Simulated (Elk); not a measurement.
## Ta: equation of state with PBEsol

**Measured values to compare with.**

From “Pressure effects on the electronic structure and superconductivity of (TaNb)0.67(HfZrTi)0.33 high entropy alloy”, 2019, arxiv:1910.08312, for a bulk crystal of Ta: bulk modulus 194 GPa.

Ta:

```xyz
1
Lattice="-1.6513 1.6513 1.6513 1.6513 -1.6513 1.6513 1.6513 1.6513 -1.6513" Properties=species:S:1:pos:R:3 pbc="T T T"
Ta    0.0000    0.0000    0.0000
```

```json
{
 "Program": "Elk 11.2.3 (patched build)",
 "Task": "equation of state",
 "Functional": "PBEsol",
 "Potentials or basis": "APW+lo converged",
 "rgkmax": "10",
 "k mesh": "11 × 11 × 11",
 "Occupations": "fermi-dirac, width 0.05 eV",
 "Spin": "no spin polarisation",
 "Muffin-tin radii": "Ta 2.53 bohr",
 "gmaxvr": "20",
 "lmaxapw": "10",
 "lmaxo": "8",
 "nrmtscf": "1.5",
 "nxlo": "2",
 "lorbcnd": "yes",
 "nempty": "8",
 "epspot": "1e-06",
 "epsengy": "1e-05",
 "maxscl": "120",
 "tforce": "yes"
}
```

- Equilibrium volume: 17.62 Å³/atom
- Bulk modulus: 212 GPa
- Pressure derivative of the bulk modulus: 4.4

Energy against volume, from the lowest point:
| volume (Å³/atom) | energy (meV/atom) |
| --- | --- |
| 16.930 | 19.24 |
| 17.290 | 4.19 |
| 17.650 | 0.00 |
| 18.010 | 5.44 |
| 18.371 | 19.49 |
| 18.731 | 41.21 |
| 19.091 | 70.03 |

All runs of the series together: 2.3 min on 2 threads of Arm Neoverse V1, with other jobs on the host.

Against the measured bulk modulus of Ta, 194 GPa (quoted in “Pressure effects on the electronic structure and superconductivity of (TaNb)0.67(HfZrTi)0.33 high entropy alloy”, 2019, arxiv:1910.08312), the calculated 212 GPa is off by +9.0 %. The fit is for a static lattice scaled at fixed shape and fixed fractional positions.

Spin-orbit coupling is left out, which matters for the levels of Ta.
